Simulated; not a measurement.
# TaO2: pressure against volume

TaO2, P4_2/mnm, a = 4.996 Å, c = 2.878 Å. The structure is a Materials Project entry; whether it is the stable form wasn't checked. The program: PBE, PAW, 420 eV, Γ-centred 8×8×12 mesh on 6 atoms, Gaussian smearing 0.10 eV; no spin polarisation. Shape and atoms are relaxed at each volume; pressure is positive in compression.

| V (Å³/atom) | P (GPa) |
| --- | --- |
| 10.534 | ? |
| 10.893 | 29.51 |
| 11.253 | 18.02 |
| 11.612 | 8.27 |
| 11.971 | 0.00 |
| 12.330 | -7.01 |
| 12.689 | -12.90 |
| 13.168 | -19.25 |

Task: Take V0 = 11.971 Å³/atom, fit the third-order Birch–Murnaghan form to the other rows, and predict the missing pressure.

Result: With the Eulerian strain f = ½[(V0/V)^(2/3) − 1] and y = P/[3f(1 + 2f)^(5/2)], the form is the line y = B0 + 1.5 B0 (B0′ − 4) f. Rows (f, y): 0.03247, 258.9; 0.02105, 257.4; 0.01025, 255.6; -0.00975, 251.8; -0.01904, 248.9; -0.03078, 244.4. Means f = 0.0007000, y = 252.83; Σ(Δf)² = 0.003005, ΣΔfΔy = 0.6660; the slope is their ratio. y = 252.7 + 221.7 f GPa, so B0 = 252.7 GPa and B0′ = 4 + 2 × (221.7)/(3 × 252.7) = 4.58. At V = 10.534, f = 0.04450, y = 262.57 and P = 43.38 GPa. The run gave 43.03 GPa, so the fit is 0.35 GPa too high, a small miss on the scale of the series.

Spin–orbit coupling is left out, which can shift energies with elements as heavy as these.

Wall time of the runs with 6 atoms in the input, where recorded: PBE fixed-volume relaxation (6 runs), 57 to 70 s each on one thread of Arm Neoverse V1; PBE cell relaxation, 1.7 min on one thread of Intel Xeon at 2.7 GHz. The times give a sense of scale, and aren't a controlled comparison. The hosts were shared, so the times are rough. The program was a development build.
